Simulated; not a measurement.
# InTe: elastic constants, part 2 of 3

Aim: the elastic tensor from the stress of slightly strained cells, and the moduli that follow. Runs: cell and atoms relaxed (PAW); reference run (PAW); cell relaxed at 2 GPa (PAW); at 2 GPa (PAW).

DFT PBEsol.

## (4) Cell relaxed at 2 GPa, PAW

Input file input.yaml:

```yaml
crystal:
  lattice:
    - [0.0, 3.08172730578, 3.08172730578]
    - [3.08172730578, 0.0, 3.08172730578]
    - [3.08172730578, 3.08172730578, 0.0]
  atoms:
    - { symbol: In, position: [0.0, 0.0, 0.0] }
    - { symbol: Te, position: [0.5, 0.5, 0.5] }
kpoints:
  mp_grid: { grid: [14, 14, 14] }
scf:
  occupations: { method: fermi_dirac, width: 0.1 }
hamiltonian:
  xc: pbesol
  pseudopotentials: { kind: paw }
relax:
  f_tol: 0.002
  max_steps: 80
  cell: { p_target: 2 }
output:
  forces: true
  stress: true
```

Launch:

```bash
dft run input.yaml --threads 1 --pin off --max-ram 2560MiB --backend cpu --events-out ev --progress --plain --runs-dir out
```

Output:

```text
Engine: dft
Pseudopotentials: kind: paw
Pseudopotential: In, paw, valence charge 13, recommended cutoff 420 eV (normal), In.paw
Pseudopotential: Te, paw, valence charge 16, recommended cutoff 420 eV (normal), Te.paw
Functional definition: PBEsol
  exchange = pbesol_x
  correlation = pbesol_c
Crystal: 2 atoms, lattice volume = 58.535 Å³
Basis set: ecut = 420 eV, 1139 PW (Γ), exchange–correlation on 60×60×60 points (8 copies of the dense FFT grid, shifted against one another)
Bands: 19, of which v1, the nominal top of the filled ones, is band 15 counted from 1 (14 counted from 0)
Symmetry: 48 space group operations
Space group: Fm-3m (ITA 225), of the structure as read, at distance tolerance 3.9e-5 Å
k-points: 104 of 2744
Non-local potential: In, projectors of the file, l = 0: 2, l = 1: 2, l = 2: 2, l = 3: 2
Non-local potential: Te, projectors of the file, l = 0: 2, l = 1: 2, l = 2: 2, l = 3: 2
PAW form: soft (Blöchl's): semilocal exchange-correlation on the pseudo side does not see the compensation charge
PAW frozen core: In, regenerated for the run's functional, and the local potential with it (the file was generated under x = pbe(κ = 0.804, μ = 0.2195149727645171), c = pbe(β = 0.06672455060314922))
PAW frozen core: Te, regenerated for the run's functional, and the local potential with it (the file was generated under x = pbe(κ = 0.804, μ = 0.2195149727645171), c = pbe(β = 0.06672455060314922))
PAW one-centre angular grid: In, 590 points (default); XC on 64 Gauss nodes
PAW one-centre angular grid: Te, 590 points (default); XC on 64 Gauss nodes
Initial density: superposition of atomic densities (neutral atoms: chi_scale 0, normalization atom), corrected by the library's trained network
Initial wavefunctions: pseudopotential atomic-orbital guess
Functional: x = pbesol(κ = 0.804, μ = 0.12345679012345678), c = pbesol(β = 0.046)
SCF iter   1: F=—  HF=-12427.512429 eV  |F-HF|=—  |Δ(HF+E_count)|=         —  Δρ=2.93e-3  dr2=6.42e-3  ethr=1.77e-3  ⟨swp⟩=5.9  Hψ=10055  notcnv=0
preconditioner: auto → Kerker (q_TF=auto, 2.427 Å⁻¹)  [metal: Δε(μ)=0.030 eV  Ē_g=14.251 eV  σ=0.100 eV  W_gap=0.08  n_scr=14 (ndim 8)  ℏωp=21.2 eV  f_vac=0.009  D(μ)=0.98/eV (n_scr^D=0)]
SCF iter   2: F=—  HF=-12427.508876 eV  |F-HF|=—  |Δ(HF+E_count)|=   3.55e-3  Δρ=1.83e-3  dr2=2.90e-3  ethr=2.21e-5  ⟨swp⟩=2.5  Hψ=3627  notcnv=0
SCF iter   3: F=—  HF=-12427.508353 eV  |F-HF|=—  |Δ(HF+E_count)|=   5.23e-4  Δρ=7.76e-4  dr2=2.27e-4  ethr=1.00e-5  ⟨swp⟩=2.0  Hψ=3493  notcnv=0
SCF iter   4: F=—  HF=-12427.508173 eV  |F-HF|=—  |Δ(HF+E_count)|=   1.79e-4  Δρ=2.43e-4  dr2=6.18e-5  ethr=7.82e-7  ⟨swp⟩=2.0  Hψ=3496  notcnv=0
SCF iter   5: F=—  HF=-12427.508180 eV  |F-HF|=—  |Δ(HF+E_count)|=   6.73e-6  Δρ=1.49e-4  dr2=1.85e-5  ethr=2.13e-7  ⟨swp⟩=1.1  Hψ=2003  notcnv=0
SCF iter   6: F=—  HF=-12427.508178 eV  |F-HF|=—  |Δ(HF+E_count)|=   2.36e-6  Δρ=2.66e-5  dr2=7.27e-7  ethr=6.37e-8  ⟨swp⟩=2.7  Hψ=3436  notcnv=0
SCF iter   7: F=-12427.508178 eV  HF=-12427.508178 eV  |F-HF|=2.91e-11  |Δ(HF+E_count)|=   2.15e-7  Δρ=3.93e-6  dr2=1.63e-8  ethr=3.45e-10  ⟨swp⟩=3.1  Hψ=7983  notcnv=0
SCF 1 converged in 7 iterations: F = -12427.508178 eV  dr2 = 1.63e-8
relax step   1: F+E_penalty+E_count = -12427.50817805 eV  Δ(F+E_penalty+E_count) = +0.000e0 eV  max|allowed force component| = 8.415e-29 eV/Å  Δτ_max = 0.0000 Å  P = -0.022 GPa  Ω = 58.535 Å³  (7 SCF iters, dr2 threshold 1.00e-7 eV, accepted)
Crystal: 2 atoms, lattice volume = 55.225 Å³
Basis set: ecut = 420 eV, 1067 PW (Γ), exchange–correlation on 60×60×60 points (8 copies of the dense FFT grid, shifted against one another)
Initial density: handed on by an earlier stage of this run
Initial wavefunctions: those handed on with the density
iter 1 solved again at ethr=2.99e-6 eV; its pass at ethr=3.10e-3 eV (dr2=8.66e-4 eV) is discarded
SCF iter   1: F=—  HF=-12427.478195 eV  |F-HF|=—  |Δ(HF+E_count)|=         —  Δρ=1.16e-3  dr2=8.89e-4  ethr=2.99e-6  ⟨swp⟩=2.4  Hψ=13574  notcnv=0
preconditioner: auto → Kerker (q_TF=auto, 2.451 Å⁻¹)  [metal: Δε(μ)=0.044 eV  Ē_g=14.541 eV  σ=0.100 eV  W_gap=0.11  n_scr=14 (ndim 8)  ℏωp=21.8 eV  f_vac=0.000  D(μ)=0.91/eV (n_scr^D=0)]
SCF iter   2: F=—  HF=-12427.478137 eV  |F-HF|=—  |Δ(HF+E_count)|=   5.80e-5  Δρ=7.51e-4  dr2=3.88e-4  ethr=2.99e-6  ⟨swp⟩=1.0  Hψ=1976  notcnv=0
SCF iter   3: F=—  HF=-12427.478116 eV  |F-HF|=—  |Δ(HF+E_count)|=   2.13e-5  Δρ=1.38e-4  dr2=1.86e-5  ethr=1.34e-6  ⟨swp⟩=2.0  Hψ=2255  notcnv=0
SCF iter   4: F=—  HF=-12427.478121 eV  |F-HF|=—  |Δ(HF+E_count)|=   5.61e-6  Δρ=5.30e-5  dr2=2.57e-6  ethr=6.41e-8  ⟨swp⟩=2.3  Hψ=2899  notcnv=0
SCF iter   5: F=-12427.478122 eV  HF=-12427.478122 eV  |F-HF|=1.49e-8  |Δ(HF+E_count)|=   5.29e-7  Δρ=9.35e-6  dr2=5.00e-8  ethr=6.90e-10  ⟨swp⟩=3.3  Hψ=7970  notcnv=0
SCF 2 converged in 5 iterations: F = -12427.478122 eV  dr2 = 5.00e-8
relax step   2: F+E_penalty+E_count = -12427.47812175 eV  Δ(F+E_penalty+E_count) = +3.006e-2 eV  max|allowed force component| = 8.250e-30 eV/Å  Δτ_max = 0.0000 Å  P = +3.183 GPa  Ω = 55.225 Å³  energy of the carried Pulay correction = +7.537e-4 eV  (5 SCF iters, dr2 threshold 2.00e-7 eV, accepted)
Crystal: 2 atoms, lattice volume = 56.402 Å³
iter 1 solved again at ethr=4.17e-7 eV; its pass at ethr=3.10e-3 eV (dr2=1.21e-4 eV) is discarded
SCF iter   1: F=—  HF=-12427.496502 eV  |F-HF|=—  |Δ(HF+E_count)|=         —  Δρ=4.24e-4  dr2=1.21e-4  ethr=4.17e-7  ⟨swp⟩=2.3  Hψ=13515  notcnv=0
preconditioner: auto → Kerker (q_TF=auto, 2.442 Å⁻¹)  [metal: Δε(μ)=0.004 eV  Ē_g=14.440 eV  σ=0.100 eV  W_gap=0.01  n_scr=14 (ndim 8)  ℏωp=21.6 eV  f_vac=0.003  D(μ)=0.94/eV (n_scr^D=0)]
SCF iter   2: F=—  HF=-12427.496495 eV  |F-HF|=—  |Δ(HF+E_count)|=   6.22e-6  Δρ=2.76e-4  dr2=5.26e-5  ethr=4.17e-7  ⟨swp⟩=1.0  Hψ=1976  notcnv=0
SCF iter   3: F=—  HF=-12427.496494 eV  |F-HF|=—  |Δ(HF+E_count)|=   1.08e-6  Δρ=5.15e-5  dr2=2.62e-6  ethr=1.82e-7  ⟨swp⟩=2.0  Hψ=2229  notcnv=0
SCF iter   4: F=—  HF=-12427.496495 eV  |F-HF|=—  |Δ(HF+E_count)|=   6.60e-7  Δρ=2.08e-5  dr2=4.36e-7  ethr=9.04e-9  ⟨swp⟩=2.5  Hψ=2867  notcnv=0
SCF iter   5: F=-12427.496495 eV  HF=-12427.496495 eV  |F-HF|=5.00e-10  |Δ(HF+E_count)|=   7.23e-8  Δρ=3.21e-6  dr2=5.62e-9  ethr=6.90e-10  ⟨swp⟩=4.9  Hψ=6725  notcnv=0
SCF 3 converged in 5 iterations: F = -12427.496495 eV  dr2 = 5.62e-9
relax step   3: F+E_penalty+E_count = -12427.49649506 eV  Δ(F+E_penalty+E_count) = -1.837e-2 eV  max|allowed force component| = 4.431e-29 eV/Å  Δτ_max = 0.0000 Å  P = +1.919 GPa  Ω = 56.402 Å³  energy of the carried Pulay correction = +4.771e-4 eV  (5 SCF iters, dr2 threshold 2.00e-7 eV, accepted)
Crystal: 2 atoms, lattice volume = 56.325 Å³
iter 1 solved again at ethr=4.91e-9 eV; its pass at ethr=3.10e-3 eV (dr2=1.42e-6 eV) is discarded
SCF iter   1: F=—  HF=-12427.495569 eV  |F-HF|=—  |Δ(HF+E_count)|=         —  Δρ=2.61e-5  dr2=4.43e-7  ethr=4.91e-9  ⟨swp⟩=3.0  Hψ=12204  notcnv=0
preconditioner: auto → Kerker (q_TF=auto, 2.443 Å⁻¹)  [metal: Δε(μ)=0.006 eV  Ē_g=14.449 eV  σ=0.100 eV  W_gap=0.02  n_scr=14 (ndim 8)  ℏωp=21.6 eV  f_vac=0.003  D(μ)=0.94/eV (n_scr^D=0)]
SCF iter   2: F=—  HF=-12427.495569 eV  |F-HF|=—  |Δ(HF+E_count)|=   9.67e-8  Δρ=1.70e-5  dr2=1.95e-7  ethr=1.53e-9  ⟨swp⟩=1.0  Hψ=1976  notcnv=0
SCF iter   3: F=-12427.495569 eV  HF=-12427.495569 eV  |F-HF|=2.56e-10  |Δ(HF+E_count)|=   1.35e-8  Δρ=2.82e-6  dr2=8.14e-9  ethr=5.70e-11  ⟨swp⟩=4.0  Hψ=7940  notcnv=0
SCF 4 converged in 3 iterations: F = -12427.495569 eV  dr2 = 8.14e-9
relax step   4: F+E_penalty+E_count = -12427.49556938 eV  Δ(F+E_penalty+E_count) = +9.257e-4 eV  max|allowed force component| = 8.546e-30 eV/Å  Δτ_max = 0.0000 Å  P = +1.997 GPa  Ω = 56.325 Å³  energy of the carried Pulay correction = +4.950e-4 eV  (3 SCF iters, dr2 threshold 1.65e-8 eV, accepted)
Initial wavefunctions: pseudopotential atomic-orbital guess (no wavefunctions were taken with the density)
iter 1 solved again at ethr=4.23e-7 eV; its pass at ethr=3.10e-3 eV (dr2=1.23e-4 eV) is discarded
SCF iter   1: F=—  HF=-12427.495074 eV  |F-HF|=—  |Δ(HF+E_count)|=         —  Δρ=5.26e-5  dr2=2.70e-7  ethr=4.23e-7  ⟨swp⟩=3.0  Hψ=15210  notcnv=0
SCF iter   2: F=—  HF=-12427.495074 eV  |F-HF|=—  |Δ(HF+E_count)|=   7.46e-7  Δρ=2.64e-5  dr2=6.21e-8  ethr=9.30e-10  ⟨swp⟩=2.1  Hψ=3375  notcnv=0
SCF iter   3: F=—  HF=-12427.495074 eV  |F-HF|=—  |Δ(HF+E_count)|=   4.91e-8  Δρ=5.40e-6  dr2=6.01e-9  ethr=2.14e-10  ⟨swp⟩=2.0  Hψ=3294  notcnv=0
SCF iter   4: F=—  HF=-12427.495074 eV  |F-HF|=—  |Δ(HF+E_count)|=   1.18e-9  Δρ=4.87e-7  dr2=1.15e-10  ethr=2.07e-11  ⟨swp⟩=2.0  Hψ=2941  notcnv=0
SCF iter   5: F=-12427.495074 eV  HF=-12427.495074 eV  |F-HF|=1.46e-11  |Δ(HF+E_count)|=  8.73e-11  Δρ=1.64e-7  dr2=1.72e-11  ethr=1.00e-12  ⟨swp⟩=6.2  Hψ=8612  notcnv=0
SCF 5 converged in 5 iterations: F = -12427.495074 eV  dr2 = 1.72e-11
relax step   5: F+E_penalty+E_count = -12427.49507448 eV  Δ(F+E_penalty+E_count) = +4.949e-4 eV  max|allowed force component| = 3.944e-30 eV/Å  Δτ_max = 0.0000 Å  P = +1.996 GPa  Ω = 56.325 Å³  stress off target by 3.70e-3 GPa  SCF on the basis re-selected at this cell (its energy is not comparable with the rows above)  (5 SCF iters)
basis re-selected at this cell: Δ(F+E_penalty+E_count) = +4.949e-4 eV, ΔP = -0.001 GPa vs the last step (what re-selecting the basis moved, of the pressure what is left beyond the Pulay correction that the steps carried, after the strain that the cell walked since its last selection, with what the two solves' SCF thresholds leave and, on support functions, any second-order correction that the steps lacked; it is no measure of the basis error at this ecutwfc). This SCF's stress stands 3.70e-3 GPa from its target on what of the cell is left free (relax.cell.stress_tol is 5.00e-2 GPa) and its largest allowed force component is 3.94e-30 eV/Å (relax.f_tol is 2.00e-3 eV/Å): within both
SCF converged after 5 iterations
Free energy (F): -12427.495074 eV
Harris-Foulkes:  -12427.495074 eV  (|F-HF|=1.46e-11)
Internal energy: -12427.465075 eV  (E = F + TS)
E sigma→0 (E₀):  -12427.480075 eV
Entropy (-TS):   -0.030000 eV (-15.000 meV/atom)
Fermi energy:    10.324933 eV
--- Per-component energies (eV) ---
  E_band       = -265.928893
  E_kinetic    = 424.245486
  E_local      = -2266.390111  (includes V_loc(G=0)·N_el)
  E_nonlocal   = 60.405045
  E_hartree    = 1200.960464
  E_xc         = -338.007295
  E_vxc        = -205.448175  (∫ρ·V_xc dr)
  E_paw        = -8667.303304  (= ΣΔE_a)
  E_vpaw       = -680.661879  (= ΣTr[D̂ρ^β])
  E_aug_tail   = -0.000164  (compensation charges beyond the density's cutoff)
  E_ewald      = -2841.985913
  E_core_change = 0.610718  (= ΣΔE_core)
  E_smearing   = -0.030000  (= −TS)
  E_closure    = 0.000000  (closes the sum)
  Σ components = -12427.495074   (vs F -12427.495074, Δ=0.00e0)
--- Forces (eV/Å), atoms counted from 1 ---
  atom   1  In     0.00000000     0.00000000     0.00000000
  atom   2  Te     0.00000000    -0.00000000    -0.00000000
  max |Σ_I F_I| component: 1.10e-29 eV/Å
--- Stress (GPa, compression-positive) ---
        1.996299      -0.000000      -0.000000
        0.000000       1.996299       0.000000
       -0.000000       0.000000       1.996299
  P = ⅓ Tr σ = 1.9963 GPa (19.963 kbar)
--- Relaxed structure (4 steps of the walk, 4 accepted, 1 SCFs on fresh bases) ---
  F+E_penalty+E_count = -12427.49507448 eV   max|allowed force component| = 3.944e-30 eV/Å   (the final SCF, on the basis selected at the relaxed cell)
  cell:  # Å, volume = 56.3251 Å³
    - [-4.84060343125081e-34, 3.042453525264693, 3.042453525264693]
    - [3.042453525264693, 4.650583086117698e-34, 3.042453525264693]
    - [3.042453525264693, 3.042453525264693, -1.9002034513311314e-35]
  atoms:
    - { symbol: In, position: [5.20792873955154e-34, -3.3330743933136438e-34, -3.7497086924777478e-34] }
    - { symbol: Te, position: [0.5, 0.5, 0.5] }
```

Wall time 14 s (1 thread of Intel Xeon Platinum 8488C (Sapphire Rapids), shared host); peak memory 0.47 GiB.

Step by step:

| step | energy from step 1 (eV/cell) | largest force component (eV/Å) | pressure (GPa) | volume (Å³) |
| --- | --- | --- | --- | --- |
| 1 | 0.0000 | 0.0000 | -0.02 | 58.53 |
| 2 | 0.0301 | 0.0000 | 3.18 | 55.23 |
| 3 | 0.0117 | 0.0000 | 1.92 | 56.40 |
| 4 | 0.0126 | 0.0000 | 2.00 | 56.33 |
| 5 | 0.0131 | 0.0000 | 2.00 | 56.33 |

Step 1 is the start. Step 5 repeats the geometry before on a plane-wave basis chosen anew for that cell, so the energy can jump there without any move; the table keeps such jumps.

| input's cell | before | after | change |
| --- | --- | --- | --- |
| a (Å) | 4.358 | 4.303 | -1.3 % |
| b (Å) | 4.358 | 4.303 | -1.3 % |
| c (Å) | 4.358 | 4.303 | -1.3 % |
| volume (Å³/atom) | 29.27 | 28.16 | -3.8 % |

[end of part 2 of 3]
